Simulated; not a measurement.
Input and output of a field-response calculation (clamped ions) on Mg2PbO4 (Pbam) from a database of computed structures (a PAW code, r2SCAN). The geometry is the r2SCAN minimum.

Input (YAML):
```yaml
crystal:
  lattice:
    - [5.2135469739, 0.0, 0.0]
    - [0.0, 10.1580391852, 0.0]
    - [0.0, 0.0, 3.1631947463]
  atoms:
    - { symbol: Mg, position: [0.0206379438, 0.2846965103, 0.0] }
    - { symbol: Mg, position: [0.4793620562, 0.7846965103, 0.0] }
    - { symbol: Mg, position: [0.5206379438, 0.2153034897, 0.0] }
    - { symbol: Mg, position: [0.9793620562, 0.7153034897, 0.0] }
    - { symbol: Pb, position: [0.0, 0.0, 0.5] }
    - { symbol: Pb, position: [0.5, 0.5, 0.5] }
    - { symbol: O, position: [0.2284289625, 0.8218730918, 0.5] }
    - { symbol: O, position: [0.2131153533, 0.0975875692, 0.0] }
    - { symbol: O, position: [0.2868846467, 0.5975875692, 0.0] }
    - { symbol: O, position: [0.2715710375, 0.3218730918, 0.5] }
    - { symbol: O, position: [0.7284289625, 0.6781269082, 0.5] }
    - { symbol: O, position: [0.7131153533, 0.4024124308, 0.0] }
    - { symbol: O, position: [0.7868846467, 0.9024124308, 0.0] }
    - { symbol: O, position: [0.7715710375, 0.1781269082, 0.5] }
kpoints:
  mp_grid: { grid: [4, 2, 6] }
hamiltonian:
  xc: r2scan
scf:
  occupations: { method: fixed }
dielectric: {}
```

It took 53 s on 1 × NVIDIA H100 80GB HBM3 with 2 threads of AMD EPYC 7R13 Processor (Zen 3) (shared host), load about 1.6 per core; peak host memory 3.9 GiB.

Abridged output:
```
Functional definition: r2SCAN
Crystal: 14 atoms, lattice volume = 167.521 Å³
Basis set: ecut = 500 eV, 4257 PW (Γ)
Bands: 72, of which v1, the nominal top of the filled ones, is band 58 counted from 1 (57 counted from 0)
Symmetry: 8 space group operations
k-points: 28 of 48 (irreducible under 1 space group operation, time reversal used)
Free energy (F): -36103.944152 eV
Fermi energy:    7.341747 eV
--- Dielectric response (ions clamped): 3 representative field directions + reference, inside a basis on a mesh of 240 k-points ---
  ε∞ (high-frequency dielectric tensor):
        3.540781     0.000000     0.000000
        0.000000     4.393385     0.000000
        0.000000     0.000000     4.280315
  Born effective charges Z* (e; rows j = field, columns β = displacement):
    site 0:
         2.21372   -0.01970    0.00000
         0.16093    2.25587    0.00000
         0.00000    0.00000    2.01048
    site 1:
         2.21372    0.01970    0.00000
        -0.16093    2.25587    0.00000
         0.00000    0.00000    2.01048
    site 2:
         2.21372    0.01970    0.00000
        -0.16093    2.25587    0.00000
         0.00000    0.00000    2.01048
    site 3:
         2.21372   -0.01970    0.00000
         0.16093    2.25587    0.00000
         0.00000    0.00000    2.01048
    site 4:
         3.09908   -0.12860    0.00000
        -0.19545    3.88208    0.00000
         0.00000    0.00000    4.72069
    site 5:
         3.09908    0.12860    0.00000
         0.19545    3.88208    0.00000
         0.00000    0.00000    4.72069
    site 6:
        -1.92263    0.39269    0.00000
         0.40485   -2.14105    0.00000
         0.00000    0.00000   -2.01933
    site 7:
        -1.84063   -0.48459    0.00000
        -0.39768   -2.05586    0.00000
         0.00000    0.00000   -2.35150
    site 8:
        -1.84063    0.48459    0.00000
         0.39768   -2.05586    0.00000
         0.00000    0.00000   -2.35150
    site 9:
        -1.92263   -0.39269    0.00000
        -0.40485   -2.14105    0.00000
         0.00000    0.00000   -2.01933
    site 10:
        -1.92263   -0.39269    0.00000
        -0.40485   -2.14105    0.00000
         0.00000    0.00000   -2.01933
    site 11:
        -1.84063    0.48459    0.00000
         0.39768   -2.05586    0.00000
         0.00000    0.00000   -2.35150
    site 12:
        -1.84063   -0.48459    0.00000
        -0.39768   -2.05586    0.00000
         0.00000    0.00000   -2.35150
    site 13:
        -1.92263    0.39269    0.00000
         0.40485   -2.14105    0.00000
         0.00000    0.00000   -2.01933
  ε∞ is read to err by 2.7e-2, Z* by 2.5e-2 e
```

The electronic dielectric tensor ε∞ is 3.54, 4.39 and 4.28 along x, y and z. Born charges, averaged over directions: Mg +2.16, Pb +3.90, O -2.08 to -2.03 e. The program notes that the ground state's band table doesn't vouch for all the bands that the response reads.

No spin polarisation and no zero-point or thermal motion.
